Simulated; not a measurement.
A relaxation computed with an electronic-structure code, from input to last step.

```yaml
crystal:
  lattice:
    - [1.475613806, -5.5791721041, 0.0]
    - [1.475613806, 5.5791721041, 0.0]
    - [0.0, 0.0, 2.9615240292]
  atoms:
    - { symbol: Al, position: [0.0, 0.0, 0.0] }
    - { symbol: Cr, position: [0.6481167343, 0.3518832657, 0.5] }
    - { symbol: Cr, position: [0.3518832657, 0.6481167343, 0.5] }
    - { symbol: B, position: [0.7942536009, 0.2057463991, 0.0] }
    - { symbol: B, position: [0.2057463991, 0.7942536009, 0.0] }
basis:
  ecutwfc: 420
kpoints:
  mp_grid: { grid: [12, 12, 12] }
hamiltonian:
  xc: pbe
scf:
  occupations: { method: gaussian, width: 0.1 }
output:
  forces: true
  stress: true
  eigenvalues: true
relax:
  adjacent_minimum: "off"
  f_tol: 0.01
  max_steps: 30
  cell: { stress_tol: 0.1, fix: [volume] }
```

```bash
dft run input.yaml --threads 1 --pin off --max-ram 2560MiB --backend cpu --events-out ev --progress --plain --runs-dir out
```

Method: DFT PBE, scalar-relativistic, plane waves, PAW.

The volume is held at 1.03 times that of the relaxed cell.

Of 6 frames 5 are shown, positions in Å and forces in eV/Å; the SCF threshold varies from step to step. Steps run on the plane waves of an earlier cell, with a Pulay correction in the pressure. The basis is chosen afresh for the last frame, the zero of the energies, and at times for earlier ones too; energy and pressure step there, also at an unchanged geometry. Spin polarisation was left out; whether the Cr atoms would carry moments isn't shown by this run.

```xyz
5
Lattice="1.4756 -5.5792 0.0000 1.4756 5.5792 0.0000 0.0000 0.0000 2.9615" Properties=species:S:1:pos:R:3:forces:R:3 pbc="T T T" step=1 free_energy_over_end_meV_per_atom=0.50 pressure_GPa=-6.85
Al    0.0000    0.0000    0.0000    0.0000    0.0000    0.0000
Cr    1.4756   -1.6527    1.4808    0.0000   -0.2026    0.0000
Cr    1.4756    1.6527    1.4808    0.0000    0.2026    0.0000
B     1.4756   -3.2834    0.0000    0.0000    0.1013    0.0000
B     1.4756    3.2834    0.0000    0.0000   -0.1013    0.0000
5
Lattice="1.4732 -5.5841 0.0000 1.4732 5.5841 0.0000 0.0000 0.0000 2.9637" Properties=species:S:1:pos:R:3:forces:R:3 pbc="T T T" step=2 free_energy_over_end_meV_per_atom=0.07 pressure_GPa=-6.46
Al    0.0000    0.0000    0.0000    0.0000    0.0000    0.0000
Cr    1.4732   -1.6617    1.4818    0.0000   -0.0404    0.0000
Cr    1.4732    1.6617    1.4818    0.0000    0.0404    0.0000
B     1.4732   -3.2850    0.0000    0.0000    0.0668    0.0000
B     1.4732    3.2850    0.0000    0.0000   -0.0668    0.0000
5
Lattice="1.4735 -5.5875 0.0000 1.4735 5.5875 0.0000 0.0000 0.0000 2.9613" Properties=species:S:1:pos:R:3:forces:R:3 pbc="T T T" step=3 free_energy_over_end_meV_per_atom=0.01 pressure_GPa=-6.31
Al    0.0000    0.0000    0.0000    0.0000    0.0000    0.0000
Cr    1.4735   -1.6649    1.4806    0.0000    0.0095    0.0000
Cr    1.4735    1.6649    1.4806    0.0000   -0.0095    0.0000
B     1.4735   -3.2849    0.0000    0.0000    0.0299    0.0000
B     1.4735    3.2849    0.0000    0.0000   -0.0299    0.0000
5
Lattice="1.4732 -5.5867 0.0000 1.4732 5.5867 0.0000 0.0000 0.0000 2.9624" Properties=species:S:1:pos:R:3:forces:R:3 pbc="T T T" step=4 free_energy_over_end_meV_per_atom=0.00 pressure_GPa=-6.28
Al    0.0000    0.0000    0.0000    0.0000    0.0000    0.0000
Cr    1.4732   -1.6640    1.4812    0.0000   -0.0048    0.0000
Cr    1.4732    1.6640    1.4812    0.0000    0.0048    0.0000
B     1.4732   -3.2821    0.0000    0.0000   -0.0114    0.0000
B     1.4732    3.2821    0.0000    0.0000    0.0114    0.0000
5
Lattice="1.4733 -5.5874 0.0000 1.4733 5.5874 0.0000 0.0000 0.0000 2.9617" Properties=species:S:1:pos:R:3:forces:R:3 pbc="T T T" step=6 free_energy_over_end_meV_per_atom=0.00 pressure_GPa=-6.29
Al    0.0000    0.0000    0.0000    0.0000    0.0000    0.0000
Cr    1.4733   -1.6644    1.4809    0.0000   -0.0002    0.0000
Cr    1.4733    1.6644    1.4809    0.0000    0.0002    0.0000
B     1.4733   -3.2831    0.0000    0.0000    0.0000    0.0000
B     1.4733    3.2831    0.0000    0.0000    0.0000    0.0000
```

It took 67 s on 1 thread of Intel(R) Xeon(R) 6975P-C (Granite Rapids) (shared host), peak memory 0.68 GiB.